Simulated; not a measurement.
**Ta2N: energy along a strain**

Ta2N, P-3m1, a = 3.101 Å, c = 4.882 Å. The structure is a Materials Project entry; whether it is the stable form wasn't checked. The program: PBE, PAW, 420 eV, Γ-centred 18×18×10 mesh on 3 atoms, Gaussian smearing 0.15 eV; no spin polarisation. Cell vectors (Å): 3.101 0.000 0.000; -1.551 2.686 0.000; 0.000 0.000 4.882. The cell is strained by x per cent times the pattern (0 1 0 0 0 0) in the order xx yy zz yz xz xy (engineering shears), with fractional coordinates held. y is the free energy over the start, V0 = 13.553 Å³/atom.

```tsv
x (%)	y (meV/atom)
-2.00	?
-1.50	4.51
-1.00	1.97
0.00	0.00
0.50	0.48
1.00	1.90
1.50	4.22
2.00	7.42
```

**Question.** Fit y = c2 x² + c3 x³ to the other rows, get the stiffness along the pattern, and predict the missing energy.

**Answer.** Least squares on the rows shown. y = 1.939 x² − 0.04220 x³. The clamped-ion stiffness p·C·p = 2 × 19.39 eV × 160.2 / 13.553 Å³ = 458 GPa, which is C22 in these axes. At x = -2.00 the fit asked for gives 8.09 meV/atom. The run gave 8.12 meV/atom, so the fit is 0.03 meV/atom too low, a small miss on the scale of the series.

The cell has an odd number of electrons and ran without spin polarisation, so a magnetic or disproportionated state may lie lower. Spin–orbit coupling is left out, which can shift energies with elements as heavy as these.

Cost: 8 runs of about 4.8 core-minutes in all, on Intel Xeon Platinum 8259CL (Skylake/Cascade Lake) (shared hosts).